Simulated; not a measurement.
BW:

```
CELL_PARAMETERS angstrom
1.58091 -4.24112 0.00000
1.58091 4.24112 0.00000
0.00000 0.00000 3.09513
ATOMIC_POSITIONS crystal
W 0.14461 0.85539 0.25000
W 0.85539 0.14461 0.75000
B 0.43898 0.56102 0.25000
B 0.56102 0.43898 0.75000
```

The cell comes from a database or a generator and needn't be the stable form of this composition.

Base run:

| Item | Value |
| --- | --- |
| Program | unnamed code |
| Functional | r2SCAN |
| Potentials or basis | built-in PAW |
| Cutoff | 500 eV (not typed: the program's choice for these potentials) |
| k mesh | 9 × 9 × 9 |
| Occupations | fermi-dirac, width 0.05 eV |
| Spin | no spin polarisation |
| Hubbard terms | W d U = 1 eV |

Its results: band gap on the k mesh none (metal or under the smearing width); pressure -0.9 GPa; largest force 0.023 eV/Å.

Question: The run is repeated on the same cell with these changes: hubbard terms from W d U = 1 eV to W d U = 3 eV. What comes out?

Answer: Band gap on the k mesh none (metal or under the smearing width); pressure -0.4 GPa; largest force 0.060 eV/Å.

Caveats: U without spin polarisation on a metal has little footing; the PAW data sets come from PBE, with cores solved anew for the run's functional, which leaves a small shift of forces and pressure; the U is typed as a test and isn't derived for this compound; the density of states is complete only up to the lowest level of the last band computed.

Cost: of two timed runs behind this (inputs of 4 atoms), the shorter needed 23 s of wall time and the longer 25 s, on 2 threads of Intel Xeon Platinum 8375C (Ice Lake). Launch command: `dft run input.yaml --threads 2 --pin off --max-ram 5632MiB --backend cpu --events-out ev --progress --plain --runs-dir out`. The hosts were shared, so the times are rough. The program was a development build.
